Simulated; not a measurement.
CaHg: strain energy, fitted

CaHg, Pm-3m, a = 3.800 Å. The structure is a Materials Project entry; whether it is the stable form wasn't checked. The program: PBE, PAW, 420 eV, Γ-centred 12×12×12 mesh on 2 atoms, Gaussian smearing 0.10 eV; no spin polarisation. Series: uniaxial strain along a, with b, c and atoms relaxed; x is the strain in per cent. y is the free energy over the unstrained cell, V0 = 27.425 Å³/atom.

```tsv
x (%)	y (meV/atom)
-6.0	?
-4.0	4.73
-2.0	0.84
0.0	0.00
2.0	0.71
4.0	3.13
6.0	7.60
```

Question: Fit y = c2 x² + c3 x³ to the other rows, turn c2 into a modulus, and predict the missing energy.

Answer: Least squares on the rows shown. y = 0.2540 x² − 0.007948 x³. In eV per unit strain² c2 is 2.540; this is Young's modulus along the axis (E = ½ Y V0 ε²): 2 × 2.540 × 160.2 / (27.425) = 30 GPa. With a term in x⁴ added, the coefficient of x² becomes 0.2077, 18 % less, which shows how far this figure hangs on the form. At x = -6.0 the fit asked for gives 10.86 meV/atom. The run gave 13.17 meV/atom, so the fit is 2.31 meV/atom too low, 18 % of the span of the series, against an rms of 0.27 meV/atom on the fitted rows. The row lies outside the fitted range. With a term in x⁴ added, a fit to the same known rows predicts 13.12 meV/atom, so most of the miss is curvature that the known rows already hold.

Spin–orbit coupling is left out, which can shift energies with elements as heavy as these.

Wall-clock times with 2 atoms in the input, where recorded: PBE single point, 4.4 s; PBE cell relaxation (6 runs), 40 to 45 s each. They ran on one thread (processor not recorded). Each time covers all that its run computed. The program was a development build.
